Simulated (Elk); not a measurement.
# MgS (F-43m) in Elk: notebook

Aim: see how the results for MgS move with the level of theory and the settings. Levels: PBEsol, LDA. Tasks: band structure.

Program: Elk 11.2.3 (patched build). These are calculated values, not measurements. Logs are shortened: lines on timing, memory, paths and dates and some standing lists are left out, and cuts for length are marked.

### Step 1. The structure

Symmetry: F-43m, No. 216, cubic system. The conventional cell has a = 5.666 Å, b = 5.666 Å, c = 5.666 Å, α = 90.00°, β = 90.00°, γ = 90.00°. S (site symmetry -43m) has 4 Mg at 2.45 Å as nearest neighbours. Mg (site symmetry -43m) has 4 S at 2.45 Å as nearest neighbours.

The cell comes from a database or a generator and needn't be the stable form of this composition.

### Step 2. Band structure, PBEsol

The input, elk.in:

```
tasks
  0
  21

xctype
  22

rgkmax
  8.0

gmaxvr
  14.0

lmaxapw
  9

lmaxo
  8

nrmtscf
  1.5

nempty
  8

epspot
  1e-06

epsengy
  1e-05

maxscl
  120

stype
  3

swidth
  0.001837466

tforce
  .true.

plot1d
  10 80
  0.0 0.0 0.0
  0.5 0.0 0.5
  0.5 0.25 0.75
  0.375 0.375 0.75
  0.0 0.0 0.0
  0.5 0.5 0.5
  0.625 0.25 0.625
  0.5 0.25 0.75
  0.5 0.5 0.5
  0.375 0.375 0.75

sppath
  './'

avec
  0.00000000000 5.35382096664 5.35382096664
  5.35382096664 0.00000000000 5.35382096664
  5.35382096664 5.35382096664 0.00000000000

atoms
  2
  'S.in'
  1
  0.2500000000 0.2500000000 0.2500000000   0.000 0.000 0.000
  'Mg.in'
  1
  0.0000000000 0.0000000000 0.0000000000   0.000 0.000 0.000

ngridk
  8 8 8
```

The input, S.in:

```
 'S'                                        : spsymb
 'sulphur'                                  : spname
  -16.0000                                  : spzn
   58450.91931                              : spmass
  0.500000E-06    2.1700    35.5775    400    : rminsp, rmt, rmaxsp, nrmt
   7                                        : nstsp
   1   0   1   2.00000  T                   : nsp, lsp, ksp, occsp, spcore
   2   0   1   2.00000  T
   2   1   1   2.00000  T
   2   1   2   4.00000  T
   3   0   1   2.00000  F
   3   1   1   2.00000  F
   3   1   2   2.00000  F
   1                                        : apword
    0.1500   0  F                           : apwe0, apwdm, apwve
   0                                        : nlx
  4    : nlorb
   0   2                                    : lorbl, lorbord
    0.1500   0  F                           : lorbe0, lorbdm, lorbve
    0.1500   1  F
   1   2                                    : lorbl, lorbord
    0.1500   0  F                           : lorbe0, lorbdm, lorbve
    0.1500   1  F
   0   2                                    : lorbl, lorbord
    0.1500   0  F                           : lorbe0, lorbdm, lorbve
   -0.6346   0  T
   2   2
    0.3000   0  F
    0.3000   1  F
```

The input, Mg.in:

```
 'Mg'                                       : spsymb
 'magnesium'                                : spname
  -12.0000                                  : spzn
   44305.30466                              : spmass
  0.577350E-06    2.1700    43.7580    400    : rminsp, rmt, rmaxsp, nrmt
   5                                        : nstsp
   1   0   1   2.00000  T                   : nsp, lsp, ksp, occsp, spcore
   2   0   1   2.00000  F
   2   1   1   2.00000  F
   2   1   2   4.00000  F
   3   0   1   2.00000  F
   1                                        : apword
    0.1500   0  F                           : apwe0, apwdm, apwve
   0                                        : nlx
  5    : nlorb
   0   2                                    : lorbl, lorbord
    0.1500   0  F                           : lorbe0, lorbdm, lorbve
    0.1500   1  F
   1   2                                    : lorbl, lorbord
    0.1500   0  F                           : lorbe0, lorbdm, lorbve
    0.1500   1  F
   0   2                                    : lorbl, lorbord
    0.1500   0  F                           : lorbe0, lorbdm, lorbve
   -2.9139   0  T
   1   2                                    : lorbl, lorbord
    0.1500   0  F                           : lorbe0, lorbdm, lorbve
   -1.7134   0  T
   2   2
    0.3000   0  F
    0.3000   1  F
```

Potentials or basis: APW+lo.

Started as:

```
$ OMP_NUM_THREADS=2 elk
```

INFO.OUT:

```text
┌─────────────────────────┐
│ Elk code version 11.2.3 │
└─────────────────────────┘

All units are atomic (Hartree, Bohr, etc.)

┌─────────────────────────────────────────────────┐
│ Ground-state run starting from atomic densities │
└─────────────────────────────────────────────────┘

Lattice vectors :
   0.000000000       5.353820967       5.353820967
   5.353820967       0.000000000       5.353820967
   5.353820967       5.353820967       0.000000000

Reciprocal lattice vectors :
 -0.5867944919      0.5867944919      0.5867944919
  0.5867944919     -0.5867944919      0.5867944919
  0.5867944919      0.5867944919     -0.5867944919

Unit cell volume      :    306.9174125
Brillouin zone volume :   0.8081985686

Muffin-tin inner radius fraction :   0.1000000000E-01

Nuclei treated as point charges

Species : 1 (S)
 parameters loaded from : S.in
 name : sulphur
 nuclear charge    :   -16.00000000
 electronic charge :    16.00000000
 atomic mass :    58450.91931
 muffin-tin radius :    2.170000000
 number of radial points in muffin-tin :    597
 inner part over the whole radius :   0.9985458207E-02
 number on inner part of muffin-tin    :    422
 approximate nuclear radius :   0.6195814986E-04
 number of mesh points to nuclear radius :    199
 atomic positions (lattice), magnetic fields (Cartesian) :
  1 :   0.00000000  0.00000000  0.00000000    0.00000000  0.00000000  0.00000000

Species : 2 (Mg)
 parameters loaded from : Mg.in
 name : magnesium
 nuclear charge    :   -12.00000000
 electronic charge :    12.00000000
 atomic mass :    44305.30466
 muffin-tin radius :    2.170000000
 number of radial points in muffin-tin :    597
 inner part over the whole radius :   0.9886799275E-02
 number on inner part of muffin-tin    :    420
 approximate nuclear radius :   0.5710277704E-04
 number of mesh points to nuclear radius :    193
 atomic positions (lattice), magnetic fields (Cartesian) :
  1 :   0.75000000  0.75000000  0.75000000    0.00000000  0.00000000  0.00000000

Total number of atoms per unit cell :    2
Total muffin-tin volume :    85.60473881
 ratio of muffin-tin to unit cell volume :   0.2789178304

Spin treatment :
 spin-unpolarised

Number of Bravais lattice symmetries :   48
Number of crystal symmetries         :   24
Crystal has no inversion symmetry
[... 88 lines left out ...]
 core                        :    12.00000000
 valence                     :    16.00000000
 interstitial                :    2.804272705
 muffin-tins (core leakage)
  species : 1 (S)
   atom 1                    :    14.77659746     (  0.8505067670E-04)
  species : 2 (Mg)
   atom 1                    :    10.41912983     ( -0.3394479142E-06)
 total in muffin-tins        :    25.19572729
 total calculated charge     :    27.99996165
 total charge                :    28.00000000
 error                       :   0.3834717918E-04

┌─────────────────┐
│ Loop number : 2 │
└─────────────────┘

Energies :
 Fermi                       :    -0.18371416317083E-01
 sum of occupied eigenvalues :     -331.73830319962
 electron kinetic            :      600.41656834228
 core electron kinetic       :      521.19683797469
 Coulomb                     :     -1158.6410512906
 Coulomb potential           :     -875.48816453112
 nuclear-nuclear             :     -100.01680369195
 electron-nuclear            :     -1243.6755231349
 Madelung                    :     -720.89696902503
 xc potential                :     -56.666707010776
 exchange                    :     -39.904313387360
 correlation                 :     -1.2425173082881
 electron entropic           :    -0.41405191865629E-11
 total energy                :     -599.37131364396
[... 9 lines left out ...]
Charges :
 core                        :    12.00000000
 valence                     :    16.00000000
 interstitial                :    2.807930293
 muffin-tins (core leakage)
  species : 1 (S)
   atom 1                    :    14.77182185     (  0.8512026971E-04)
  species : 2 (Mg)
   atom 1                    :    10.42024786     ( -0.3394479138E-06)
 total in muffin-tins        :    25.19206971
 total calculated charge     :    27.99996145
 total charge                :    28.00000000
 error                       :   0.3855174734E-04

RMS change in Kohn-Sham potential (target) :   0.6056301096     (  0.1000000000E-05)
Absolute change in total energy (target)   :   0.5402066544     (  0.1000000000E-04)

[... 12 loops left out; their totals and residuals stand in TOTENERGY.OUT and RMSDVS.OUT ...]

┌──────────────────┐
│ Loop number : 15 │
└──────────────────┘

Energies :
 Fermi                       :     0.90051445072316E-01
 sum of occupied eigenvalues :     -329.16429607819
 electron kinetic            :      600.35256603007
 core electron kinetic       :      521.44084712235
 Coulomb                     :     -1157.8804605437
 Coulomb potential           :     -875.96133896340
 nuclear-nuclear             :     -100.01680369195
 electron-nuclear            :     -1241.6593575527
 Madelung                    :     -719.89979106201
 xc potential                :     -53.555523144860
 exchange                    :     -39.802004941103
 correlation                 :     -1.2432238312910
 electron entropic           :    -0.41020251222980E-11
 total energy                :     -598.57312328604
[... 9 lines left out ...]
Charges :
 core                        :    12.00000000
 valence                     :    16.00000000
 interstitial                :    3.002356720
 muffin-tins (core leakage)
  species : 1 (S)
   atom 1                    :    14.51768895     (  0.8619462334E-04)
  species : 2 (Mg)
   atom 1                    :    10.47995433     ( -0.3394479160E-06)
 total in muffin-tins        :    24.99764328
 total calculated charge     :    27.99995067
 total charge                :    28.00000000
 error                       :   0.4933087549E-04

RMS change in Kohn-Sham potential (target) :   0.5418061278E-07 (  0.1000000000E-05)
Absolute change in total energy (target)   :   0.7660004940E-05 (  0.1000000000E-04)

Convergence targets achieved

┌──────────────────┐
│ Loop number : 16 │
└──────────────────┘

Energies :
 Fermi                       :     0.90051461526169E-01
 sum of occupied eigenvalues :     -329.16429620940
 electron kinetic            :      600.35256605090
 core electron kinetic       :      521.44084697998
 Coulomb                     :     -1157.8804607332
 Coulomb potential           :     -875.96133905309
 nuclear-nuclear             :     -100.01680369195
 electron-nuclear            :     -1241.6593578413
 Madelung                    :     -719.89979120669
 xc potential                :     -53.555523207216
 exchange                    :     -39.802004951091
 correlation                 :     -1.2432238311349
 electron entropic           :    -0.41020248516676E-11
 total energy                :     -598.57312346456
[... 9 lines left out ...]
Charges :
 core                        :    12.00000000
 valence                     :    16.00000000
 interstitial                :    3.002356737
 muffin-tins (core leakage)
  species : 1 (S)
   atom 1                    :    14.51768893     (  0.8619461501E-04)
  species : 2 (Mg)
   atom 1                    :    10.47995433     ( -0.3394479138E-06)
 total in muffin-tins        :    24.99764326
 total calculated charge     :    27.99995067
 total charge                :    28.00000000
 error                       :   0.4933087430E-04

┌──────────────────────────────┐
│ Self-consistent loop stopped │
└──────────────────────────────┘

Wrote STATE.OUT

Warning : forces can be off the total's slope at a low rgkmax or by a GGA

Forces :
 species :    1 (S)
  atom :    1
   Hellmann-Feynman          :     0.00000000    0.00000000   -0.00000000
   IBS                       :    -0.00000000   -0.00000000    0.00000000
   total force               :    -0.00000000   -0.00000000    0.00000000
   total magnitude           :     0.00000000
 species :    2 (Mg)
  atom :    1
   Hellmann-Feynman          :     0.00000000   -0.00000000    0.00000000
   IBS                       :    -0.00000000    0.00000000   -0.00000000
   total force               :     0.00000000    0.00000000   -0.00000000
   total magnitude           :     0.00000000
```

Run time: 44 s. Hardware: 2 threads of Intel Xeon at 2.50GHz (Skylake/Cascade Lake), shared host; peak memory 0.1 GiB.

Results:

```yaml
Free_energy: -16288.0045 eV
Band_gap_on_the_k_mesh: 3.29 eV, direct
Band_gap_along_the_path: 3.29 eV, direct
```

Levels at the corners of the path, in eV from the valence-band top:
```tsv
point	band 5	band 6	band 7	band 8	band 9	band 10	band 11	band 12
Γ	-11.26	0.00	0.00	0.00	3.29	7.84	7.84	7.84
X	-10.35	-2.84	-1.04	-1.04	3.72	5.53	11.01	12.15
W	-10.34	-2.31	-1.86	-1.35	5.38	7.85	8.04	8.40
K	-10.36	-2.51	-1.90	-0.82	4.68	6.86	9.45	10.03
Γ	-11.26	0.00	0.00	0.00	3.29	7.84	7.84	7.84
L	-10.57	-3.17	-0.33	-0.33	4.99	7.52	7.52	8.42
U	-10.36	-2.51	-1.90	-0.82	4.68	6.86	9.45	10.03
W	-10.34	-2.31	-1.86	-1.35	5.38	7.85	8.04	8.40
L	-10.57	-3.17	-0.33	-0.33	4.99	7.52	7.52	8.42
K	-10.36	-2.51	-1.90	-0.82	4.68	6.86	9.45	10.03
```

(Continued in part 2 of 2.)
